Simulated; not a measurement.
A run of the program:

Contents of input.yaml:

```yaml
crystal:
  lattice:
    - [4.229390708, 0.0, 0.0]
    - [-2.114695354, 3.6627597956, 0.0]
    - [0.0, 0.0, 4.964784]
  atoms:
    - { symbol: Sr, position: [-0.010045, -0.009802, -0.010964] }
    - { symbol: Si, position: [0.348878, 0.65717, 0.563942] }
    - { symbol: Al, position: [0.661786, 0.324626, 0.464341] }
    - { symbol: H, position: [0.661585, 0.338, 0.112396] }
hamiltonian:
  xc: pbe
  pseudopotentials: { kind: paw }
kpoints:
  mp_grid: { grid: [7, 7, 6] }
scf:
  occupations: { method: fermi_dirac, width: 0.05 }
output:
  forces: true
  stress: true
  eigenvalues: true
```

Potentials or basis: built-in PAW.

Run with:

```console
$ dft run input.yaml --threads 2 --pin off --max-ram 5120MiB --backend cpu --events-out ev --progress --plain --runs-dir out
```

Hardware: 2 threads of Intel(R) Xeon(R) Processor @ 2.70GHz, with other jobs on the host.

Problem. Estimate the wall time of this run.

Solution. Wall time 11 s on 2 threads of Intel(R) Xeon(R) Processor @ 2.70GHz, with other jobs on the host, peak memory 0.5 GiB. Counts: scf iterations 6, plane waves 1475, k points 148, bands 13.
